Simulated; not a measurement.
**CdAu: one input, then a changed one**

The cell is a measured one (Crystallography Open Database entry 9008803); the temperature and pressure of the measurement aren't taken into account, and nothing was relaxed. It was measured hot, at 673 K. The listed cell was then made from it by scaling, straining or moving an atom.

First run: DFT, PBE, PAW with the program's default frozen-core files, scalar-relativistic.

Command: `dft run input.yaml --threads 1 --pin off --max-ram 2048MiB --backend cpu --events-out ev --progress --plain --runs-dir out` The run took about 13 s on 1 thread of a shared machine.

```yaml
crystal:
  lattice:
    - [3.34, 0.0, 0.0]
    - [0.0, 3.34, 0.0]
    - [0.0, 0.0, 3.34]
  atoms:
    - { symbol: Cd, position: [0.5, 0.5, 0.5239520958] }
    - { symbol: Au, position: [0.0, 0.0, 0.0] }
kpoints:
  mp_grid: { grid: [10, 10, 10] }
scf:
  occupations: { method: fermi_dirac, width: 0.03 }
hamiltonian:
  xc: pbe
  pseudopotentials: { kind: paw }
output:
  forces: true
  stress: true
  eigenvalues: true
  efg: { contact_densities: true }
  write_density: true
  write_potential: true
  elf: true
  volumetric_format: npy
```

Result: converged; pressure 4.63 GPa; largest force 0.316 eV/Å; 6 SCF iterations.

Spin–orbit coupling is left out, though it moves levels of the heavy atoms by tenths of an eV or more.

The input is then changed:

```diff
@@ -13,5 +13,5 @@
 hamiltonian:
   xc: pbe
-  pseudopotentials: { kind: paw }
+  pseudopotentials: { kind: paw_fr }
 output:
   forces: true
@@ -19,7 +19,6 @@
   eigenvalues: true
   efg: { contact_densities: true }
-  write_density: true
-  write_potential: true
-  elf: true
-  volumetric_format: npy
+magnetization:
+  noncollinear: true
+  spin_orbit: true
```

(1) What does the second run give?

## Answers

(1) It converged; pressure 3.96 GPa; largest force 0.315 eV/Å; 8 SCF iterations.
